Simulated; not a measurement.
**Tetragonal deformation path in MgPd**

Level of theory: DFT PBE, scalar-relativistic, plane waves, PAW. Cutoff 420 eV, Γ-centred 16×16×16 k-points, Gaussian smearing of 0.15 eV. No spin polarisation. Energies are free energies at this smearing, counted from the undisturbed cell; pressure is positive in compression.

The undisturbed cell (as given, not relaxed at this level; it stands at 2.5 GPa, and it needn't be the usual structure):

```
Mg Pd
1.0
     3.16000    0.00000    0.00000
     0.00000    3.16000    0.00000
     0.00000    0.00000    3.16000
Mg Pd
1 1
Direct
  0.00000 0.00000 0.00000
  0.50000 0.50000 0.50000
```

At fixed volume and fractional coordinates, lengths along (0.000, 0.000, 1.000) are scaled against those across it; ρ is that ratio over its starting value. The cell is metallic on the mesh throughout.

Over the sampled range (0.707 to 1.414), is the undisturbed cell the lowest point?

Yes, every other sampled point lies higher.

The scan:

| ρ | ΔE (meV/atom) |
| --- | --- |
| 0.707 | 415.6 |
| 0.780 | 157.7 |
| 0.850 | 42.9 |
| 1.000 | 0.0 |
| 1.200 | 6.8 |
| 1.414 | 102.1 |

Time and hardware: 6 of the runs behind this (PBE single point; inputs of 2 atoms) took 4.6 to 13 s of wall time each (median 10 s), on one thread (processor not recorded). The program was a development build.
